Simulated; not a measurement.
Settings and field gradients in SiO₂

Cell: a COD entry (perhaps calculated rather than measured), atoms as given.

```xyz
12
Lattice="-5.1085 3.9790 2.4783 5.1085 -3.9790 2.4783 5.1085 3.9790 -2.4783" Properties=species:S:1:pos:R:3 pbc="T T T"
Si    1.0404    2.8378    2.4782
Si    4.0681    1.1412    0.0000
Si    4.0681    2.8378    2.4783
Si    1.0404    1.1412    0.0000
O     0.8105    1.5167    3.3941
O     4.2980    2.4623    0.9158
O    -0.8105    5.4956    0.9158
O     0.8105    2.4623    0.9158
O     2.5543    3.3784    2.6843
O     2.5543    0.6006    0.2060
O     5.1085    0.0000    0.4674
O     0.0000    0.0000    0.4674
```

Atom numbers follow the list; atoms alike are taken as one site, whose name carries the number of the first.

Reference run. All values are calculated (DFT, PBE, plane waves and PAW, scalar-relativistic, 420 eV cutoff, Γ-centred 5×5×5 k-points, Fermi–Dirac smearing 0.02 eV), not measured.

It gives V_zz (10²¹ V/m²) O11 9.52 (η 0.18), Si 0.71 (η 0.89), among others. Each of these runs changes the input as listed (caps on SCF iterations aside):

A. scf.algorithm: not typed → direct_min; scf.eigensolver.kind: not typed → davidson; basis.precision: not typed → f64; accuracy: not typed → low
B. basis.ecutwfc: not typed → 30

Question: How does each run end, and how far do the gradients move?

Answer: 

```tsv
run	O11 V_zz (η)	Si V_zz (η)	largest change of a gradient tensor, all atoms	note
A	9.52 (0.18)	0.71 (0.89)	0.00	converged
B	3.74 (0.14)	0.75 (0.59)	5.78	converged; cutoff below the recommended one; no gap left; on Si the largest value lies along another axis
```

Run B moves them most, on O11 (V_zz from 9.52 to 3.74); against its own size the tensor moves most on Si among sites above 0.3 (by 0.84, V_zz from 0.71 to 0.75). Run B holds a cutoff far too low, so its numbers aren't properties of the crystal.

On the reference run: The largest force is 0.4 eV/Å, so the atoms aren't at the calculated equilibrium and relaxing them would move these values.

Timing: 3 timed runs behind this (inputs of 12 atoms) needed 2.4 to 61 s of wall time each, on one thread of Arm Neoverse V2. Launch command: `dft run input.yaml --threads 1 --pin off --max-ram 2560MiB --backend cpu --events-out ev --progress --plain --runs-dir out`. The hosts were shared with other jobs. The program was a development build.
